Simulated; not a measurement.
**Cs2PdF6: levels and charges under dearer methods**

A database entry relaxed whole under r2SCAN at zero pressure (Fm-3m, No. 225):

```
Cs Pd F
1.0
     0.00000    4.50565    4.50565
     4.50565    0.00000    4.50565
     4.50565    4.50565    0.00000
Cs Pd F
2 1 6
Direct
  0.25000 0.25000 0.25000
  0.75000 0.75000 0.75000
  0.00000 0.00000 0.00000
  0.78678 0.21322 0.21322
  0.21322 0.78678 0.21322
  0.21322 0.78678 0.78678
  0.78678 0.21322 0.78678
  0.21322 0.21322 0.78678
  0.78678 0.78678 0.21322
```

Its volume is 20.33 Å³ an atom, +0.4 % against the entry's 20.25, which is old or was flagged in a check.

Single points on this cell with plane-wave PAW DFT (r2SCAN 500 eV, hybrids 420 eV; fermi-dirac occupations of width 0.020 eV; no moments): r2SCAN on a 6×6×6 Γ-centred mesh; r2SCAN with spin-orbit coupling on a 6×6×6 Γ-centred mesh; HSE06 on a 4×4×4 Γ-centred mesh; PBE0 on a 4×4×4 Γ-centred mesh.

Task: How do gap, pressure and charges move from level to level?

Result: The runs give:

```
                          level  gap (eV), or kind  pressure (GPa)  Bader charge of Cs (e)  Bader charge of Pd (e)  Bader charge of F (e)
                         r2SCAN               2.81             0.0                   +0.94                   +1.86                  -0.62
r2SCAN with spin-orbit coupling               2.75             0.0                   +0.94                   +1.86                  -0.62
                          HSE06               4.55            -0.4                   +0.95                   +1.91                  -0.63
                           PBE0               5.34            -0.4                   +0.95                   +1.91                  -0.63
```

Under r2SCAN the gap is 2.81 eV, over mesh and band path. HSE06 moves it by +1.74 eV and PBE0 by +2.53 eV; PBE0 keeps its exact exchange at long range, which widens the gap over HSE06's by 0.79 eV on their common mesh. Spin-orbit coupling moves the r2SCAN gap by -0.06 eV. The charge on Pd goes from +1.86 to +1.91 e under HSE06.

Caveats: the relaxation kept the start's symmetry; HSE06 is read on its mesh and at the zone's corners, PBE0 on its mesh alone; hybrid pressures are good to a few tenths of a GPa; pressure is positive in compression.

Run times: 5 timed runs behind this (inputs of 9 atoms) took 18 s to 2.8 min of wall time each (median 72 s), on 4 threads of Intel Xeon Platinum 8488C (Sapphire Rapids). Launch command: `dft run input.yaml --threads 4 --pin off --max-ram 10240MiB --backend cpu --events-out ev --progress --plain --runs-dir out`. The hosts were shared with other jobs. The program was a development build.
